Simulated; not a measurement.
# Tungsten, bcc: r²SCAN0 after r²SCAN

Aim: see what exact exchange does to the levels, and what it costs. Spin polarisation is left out. The geometry was relaxed under r²SCAN beforehand and is kept. Exact exchange is dear, so the k-mesh is coarse, and r²SCAN is run on the same mesh for comparison.

Program: an electronic-structure code. Level of theory: DFT, plane waves (500 eV) with PBE-made PAW files, scalar-relativistic; functionals as named at each step. These are calculated values, not measurements.

**Experimental background.**

α-Tungsten is a body-centred cubic metal (Im-3m) whose partly filled 5d band binds it strongly, making it stiff and slow to expand on heating.

Synchrotron diffraction with Rietveld refinement gives a = 3.16047 ± 0.00006 Å for as-printed pure tungsten and 3.16162 ± 0.00004 Å for the tungsten matrix of an as-printed alloy with 0.5 ZrC, which has the larger microstrain [1]. Both lie 0.1–0.2 % below the usual room-temperature constant, far outside the fit errors. Thermal and zero-point expansion together make the room-temperature constant roughly 0.005 Å larger than a static one, so this offset matters in a comparison.

In a 20 nm film between HfO₂ layers on sapphire, the (110) spacing was 0.2252 nm at 1520 °C and 0.2239 nm after cooling to room temperature, with almost all the stress released [6]. Before that relaxation, the same kind of film expanded by 4 × 10⁻⁶ K⁻¹ up to 200 °C, which the source finds in good agreement with bulk tungsten [6]. Substrate curvature gives a mean of 5.1 × 10⁻⁶ K⁻¹ for a nanocrystalline film on silicon, in a study that finds expansion to depend on nanostructure [7]. The two coefficients also differ in direction, out of plane for the first and in plane for the second, and in temperature range.

Surface Brillouin spectroscopy on bulk polycrystalline tungsten, analysed as isotropic, gives E = 387 ± 17 GPa, G = 152.5 ± 4.5 GPa, K = 307 ± 16 GPa and a Poisson ratio of 0.288 ± 0.001, with K bounded above by the literature value [3]. An earlier static compression to 200 GPa, quoted in [2], also gives 307 GPa, with a pressure derivative of 4.53. Because of the bound, the match in K is weak confirmation. A sputtered layer squeezed between diamond micro-anvils reached a = 2.6659 ± 0.0015 Å, from which two equations of state give 423–516 GPa [2]. That point therefore cannot test an equation of state independently.

Hard X-ray photoemission at 5.93 keV on an argon-sputtered polycrystalline foil places the core levels, each to ± 0.05 eV, at 31.3 and 33.5 eV (4f₇/₂, 4f₅/₂), 36.9 and 47.6 eV (5p₃/₂, 5p₁/₂), 75.2 eV (5s), 243.4 and 255.9 eV (4d₅/₂, 4d₃/₂), 1806.3 and 1868.4 eV (3d₅/₂, 3d₃/₂), 2277.5 and 2571.3 eV (3p₃/₂, 3p₁/₂) and 2817.3 eV (3s) [4]. Soft X-ray positions differ by up to 0.3 eV, and the 3p and 3s lines are more than 10 eV wide [4]. An earlier Au Mα measurement, quoted in [4], put 3d₅/₂ at 1807.6 eV. These energies include relaxation around the core hole; semi-local Kohn–Sham eigenvalues lie shallower.

With the metal's L₃ edge set at 10206 eV, the 2p₃/₂ → 5d resonance of a metal disc peaks at 10208 eV, and an emission feature near −35 eV relative to the Fermi energy is assigned to the 4f orbitals alongside a calculated density of states [5]. The photoemission 4f energies are the sharper reference.

Sources

[1] "Alloying Effects on the Microstructure and Properties of Laser Additively Manufactured Tungsten Materials" (2023, arXiv:2311.02034)
[2] "Rapid Growth of Nanocrystalline Diamond on Single Crystal Diamond for Studies on Materials under Extreme Conditions" (2018, doi:10.1038/s41598-018-19915-9)
[3] "Amorphous, ultra-nano- and nano-crystalline tungsten-based coatings grown by Pulsed Laser Deposition: mechanical characterization by Surface Brillouin Spectroscopy" (2017, arXiv:1710.07581)
[4] "Lifetime effects and satellites in the photoelectron spectrum of tungsten metal" (2021, arXiv:2109.04761)
[5] "Comparative study of the around-Fermi electronic structure of 5d metals and metal-oxides by means of high-resolution X-ray emission and absorption spectroscopies" (2020, doi:10.1107/S1600577520003690)
[6] "Structural degradation of tungsten sandwiched in hafnia layers determined by in-situ XRD up to 1520 °C" (2021, doi:10.1038/s41598-021-82821-0)
[7] "Coefficient of thermal expansion of nanostructured tungsten based coatings assessed by thermally induced substrate curvature method" (2017, arXiv:1710.08183)

The runs below aren't set against these values.

### Step 1. The starting structure

It takes space group Im-3m (No. 229, cubic). Conventional cell: a = 3.170 Å, b = 3.170 Å, c = 3.170 Å, α = 90.00°, β = 90.00°, γ = 90.00°. W (site symmetry m-3m) has 8 W at 2.74 Å as nearest neighbours.

Coordinates:

```cif
data_structure
_symmetry_space_group_name_H-M 'Im-3m'
_symmetry_Int_Tables_number 229
_cell_length_a 3.1696
_cell_length_b 3.1696
_cell_length_c 3.1696
_cell_angle_alpha 90.000
_cell_angle_beta 90.000
_cell_angle_gamma 90.000
_cell_volume 31.84
loop_
_atom_site_label
_atom_site_type_symbol
_atom_site_symmetry_multiplicity
_atom_site_Wyckoff_symbol
_atom_site_fract_x
_atom_site_fract_y
_atom_site_fract_z
_atom_site_occupancy
W1 W 2 a 0.00000 0.00000 0.00000 1
```

### Step 2. r²SCAN on the coarse mesh

The run with r²SCAN.

File input.yaml:

```yaml
crystal:
  lattice:
    - [-1.5848038467, 1.5848038467, 1.5848038467]
    - [1.5848038467, -1.5848038467, 1.5848038467]
    - [1.5848038467, 1.5848038467, -1.5848038467]
  atoms:
    - { symbol: W, position: [0.0, 0.0, 0.0] }
hamiltonian:
  xc: r2scan
  pseudopotentials:
    kind: paw
    paw:
      W: "pseudopotentials/W.paw"
basis:
  ecutwfc: 500
  fft_grid_basis: typed
kpoints:
  mp_grid: { grid: [7, 7, 7], shift: [0, 0, 0] }
magnetization:
  spin_polarized: false
scf:
  occupations: { method: fermi_dirac, width: 0.1 }
```

Output (excerpt; [...] marks lines left out):

```text
Warning: RAYON_NUM_THREADS=4 ignored (pool sized by the plan → 4); use --threads N
[...]
Pseudopotentials: kind: paw
Pseudopotential: W, paw, valence charge 14, recommended cutoff 500 eV (meta_gga), <dir>
Functional definition: r2SCAN
[...]
Crystal: 1 atoms, lattice volume = 15.922 Å³
Basis set: ecut = 500 eV, 381 PW (Γ), exchange–correlation on 96×96×96 points (64 copies of the dense FFT grid, shifted against one another)
Bands: 11, of which v1, the nominal top of the filled ones, is band 7 counted from 1 (6 counted from 0)
Symmetry: 48 space group operations
Space group: Im-3m (ITA 229), of the structure as read, at distance tolerance 2.5e-5 Å
k-points: 20 of 343
[...]
SCF iter   1: F=—  HF=-10397.225632 eV  |F-HF|=—  |Δ(HF+E_count)|=         —  Δρ=6.39e-3  dr2=2.26e-3  dr2_τ=5.31e-2  ethr=1.77e-3  ⟨swp⟩=5.0  Hψ=1321  notcnv=0
[...]
SCF iter   6: F=-10397.243014 eV  HF=-10397.243014 eV  |F-HF|=8.66e-10  |Δ(HF+E_count)|=   1.59e-8  Δρ=4.05e-6  dr2=7.58e-10  dr2_τ=2.44e-10  ethr=6.11e-11  ⟨swp⟩=1.0  Hψ=673  notcnv=0
[...]
SCF converged after 6 iterations
Free energy (F): -10397.243014 eV
[...]
E sigma→0 (E₀):  -10397.228774 eV
Entropy (-TS):   -0.028479 eV (-28.479 meV/atom)
Fermi energy:    22.395909 eV
[...]
```

It took 0.94 s on 4 threads of an Arm CPU, shared host; peak memory 0.34 GiB.

### Step 3. r²SCAN0 on the coarse mesh

The run with r²SCAN0.

Changes to input.yaml since step 2:

```diff
@@ -8,3 +8,3 @@
 hamiltonian:
-  xc: r2scan
+  xc: r2scan0
   pseudopotentials:
```

Output (excerpt; [...] marks lines left out):

```text
Warning: RAYON_NUM_THREADS=4 ignored (pool sized by the plan → 4); use --threads N
[...]
[... 2 set-up lines as earlier in the session ...]
Functional definition: r2SCAN0
[...]
Crystal: 1 atoms, lattice volume = 15.922 Å³
Basis set: ecut = 500 eV, 381 PW (Γ), exchange–correlation on 96×96×96 points (64 copies of the dense FFT grid, shifted against one another)
Bands: 11, of which v1, the nominal top of the filled ones, is band 7 counted from 1 (6 counted from 0)
[... 2 set-up lines as earlier in the session ...]
k-points: 20 of 343
[...]
SCF iter   1: F=—  HF=-10397.221422 eV  |F-HF|=—  |Δ(HF+E_count)|=         —  Δρ=5.78e-3  dr2=1.53e-3  dr2_τ=4.18e-2  ethr=1.77e-3  ⟨swp⟩=5.8  Hψ=846  notcnv=0
[...]
Frozen-core exchange: fock
[...]
hybrid outer 1: dexx = +9.049e-3 eV, tail = 7.47e-3 eV
[...]
hybrid outer 4: dexx = +1.539e-8 eV, tail = 9.13e-9 eV, Δε = 4.83e-4 eV (about 1.56e-4 eV left of the loop's levels)
hybrid SCF converged: 4 outer / 13 inner (+6 warm-up), last move |dexx| = 1.54e-8 eV, tail = 9.13e-9 eV
Stability not checked: this state was not tested for a lower state beside it, because the functional holds exact exchange (a hybrid, or Hartree-Fock), whose exchange loop this test does not read (fock_operator; see scf.lower_state_search)
Free energy (F): -10393.109034 eV
Frozen-core exchange: fock
[...]
E sigma→0 (E₀):  -10393.104198 eV
Entropy (-TS):   -0.009671 eV (-9.671 meV/atom)
Fermi energy:    22.433029 eV
[...]
--- Band table (eV; the first three rows and the last of 20) ---
  k-point 0: bands = ["-57.6043", "-19.1931", "-19.1931", "-19.1931", "10.6185", "20.3239", "20.3239", "20.3239", "26.0053", "26.0053"]
[...]
  guard bands above this table: 1 of the run's 11 bands, where the rule asks 2: the bands that hold charge and the lowest empty level above them stay in the table. The solve was not asked for them (output.publish_guard_bands: true or output.eigenvalues: true publishes all)
```

Wall time 15 s (4 threads of an Arm CPU, shared host); peak memory 0.96 GiB.

### Step 4. Side by side

```csv
functional,gap on the mesh,Fermi energy (eV),SCF cycles,exchange loops,CPU time
r²SCAN,none (levels filled in part),22.396,6,-,1.6 s
r²SCAN0,none (levels filled in part),22.433,19,4,29 s
```

### Step 5. What came out

```
                             quantity                         value
                          r²SCAN: gap  none (levels filled in part)
                         r²SCAN0: gap  none (levels filled in part)
  r²SCAN0: SCF cycles, exchange loops                         19, 4
r²SCAN0: CPU time over that of r²SCAN                            18
```

What this shows: Both r²SCAN and r²SCAN0 leave levels filled in part. r²SCAN0 cost 18 times the CPU time of r²SCAN. The exchange operator of r²SCAN0 was renewed in 4 outer loops. The total energies in the logs cannot be compared from one functional to another.
